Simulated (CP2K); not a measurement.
Ti2Pd: single point with PBE

Ti2Pd:

```xyz
3
Lattice="3.0900 0.0000 0.0000 0.0000 3.0900 0.0000 1.5450 -1.5450 5.0270" Properties=species:S:1:pos:R:3 pbc="T T T"
Pd    3.1018    0.0357    0.0405
Ti    3.0586   -0.0161    3.4207
Ti    1.5527    1.5102    1.6098
```

The cell isn't the ideal one: atoms moved at random, drawn with an rms of 0.05 Å.

| Item | Value |
| --- | --- |
| Program | CP2K 2026.2 |
| Task | single point |
| Functional | PBE |
| Potentials or basis | POTENTIAL_UZH Pd GTH-PBE-q18, Ti GTH-PBE-q12; TZVP-MOLOPT-PBE-GTH basis |
| Density cutoff | 6803 eV |
| k mesh | 9 × 9 × 5 |
| Occupations | fermi-dirac, width 0.05 eV |
| Spin | no spin polarisation |
| SCF solver | diagonalisation with k points |
| Quickstep method | GPW |
| EPS_DEFAULT | 1.0E-10 |
| EPS_SCF | 1.0E-6 |
| MAX_SCF | 100 |
| SCF_GUESS | ATOMIC |
| k points reduced by the point group | yes |
| Mesh centred on Gamma | yes |
| CHOLESKY | OFF |
| EPS_EIGVAL | 1.0E-7 |
| MIXING METHOD | BROYDEN_MIXING |
| MIXING ALPHA | 0.4 |
| NBUFFER | 8 |
| NGRIDS | 4 |
| Basis sets | Pd TZVP-MOLOPT-PBE-GTH-q18, Ti TZVP-MOLOPT-PBE-GTH-q12 |
| Potentials | Pd GTH-PBE-q18 of POTENTIAL_UZH, Ti GTH-PBE-q12 of POTENTIAL_UZH |
| ADDED_MOS | [21] |
| REL_CUTOFF (Ry) | 60 Ry |
| MIXING BETA (1/bohr) | 1.5 1/bohr |
| CUTOFF of the grids | 500 Ry |

The pressure is 3.4 GPa, the largest force is 0.981 eV/Å and the band gap on the k mesh is none (metal or under the smearing width). The mulliken charges are Pd -0.27; Ti +0.15, +0.13 e and the hirshfeld charges are Pd +0.29; Ti -0.14, -0.15 e.

Forces on the atoms (eV/Å):
```
Pd  -0.103 -0.288 -0.229
Ti   0.257  0.036 -0.703
Ti  -0.147  0.259  0.935
```

Stress tensor (GPa, compression positive):
```
3.78 0.10 0.28
0.10 3.75 0.04
0.28 0.04 2.67
```

Levels at points of the mesh, in eV from the Fermi level:
```
           k point  band 19  band 20  band 21  band 22  band 23  band 24
(0.00, 0.00, 0.00)    -2.60    -1.44     0.87     1.03     1.19     1.23
```

Wall time 3.2 min on 1 thread of Arm Neoverse V2, on a shared host, peak memory 0.63 GiB.

Caveat: Mulliken charges move with the basis; the basis of atomic orbitals isn't converged, which shifts pressures, moduli and gaps.
